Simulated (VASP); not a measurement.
MgSiN2, 16 atoms in the cell. The structure is orthorhombic, space group Pna2_1 (No. 33). The conventional cell has a = 5.270 Å, b = 6.448 Å, c = 4.983 Å, α = 90.00°, β = 90.00°, γ = 90.00°. Around Mg (site symmetry 1) lie 4 N at 2.06 to 2.12 Å. Si (site symmetry 1) has 4 N at 1.73 to 1.76 Å as nearest neighbours. N (site symmetry 1) is surrounded by 2 Si at 1.73 to 1.74 Å. Around N (site symmetry 1) lie 2 Si at 1.76 Å. 

```yaml
Program: VASP 6.6.1
Task: relaxation of cell and atoms
Functional: r2SCAN
Potentials_or_basis: VASP PAW PBE potentials, release 64 (Mg, Si, N)
Cutoff: 600 eV
k_mesh: 6 × 4 × 6
Occupations: gaussian, width 0.03 eV
Spin: no spin polarisation
Further_INCAR_settings: ALGO = Normal; EDIFF = 1e-07; IBRION = 2; EDIFFG = -0.005; NSW = 90; ISIF = 3
```

Potentials or basis: VASP PAW PBE potentials, release 64 (Mg, Si, N).

Command:

```bash
$ cat potpaw_PBE.64/Mg/POTCAR potpaw_PBE.64/Si/POTCAR potpaw_PBE.64/N/POTCAR > POTCAR
$ mpirun -np 4 vasp_std > vasp.out
```

Hardware: 4 MPI ranks on Intel(R) Xeon(R) Platinum 8375C CPU @ 2.90GHz (Ice Lake) (shared host).

**Question.** How long does it take, and how much memory?

**Answer.** Run time: 11 min on 4 MPI ranks on Intel(R) Xeon(R) Platinum 8375C CPU @ 2.90GHz (Ice Lake) (shared host), peak memory 0.56 GiB a rank. Counts: scf iterations 35, k points 48, ion steps 3.
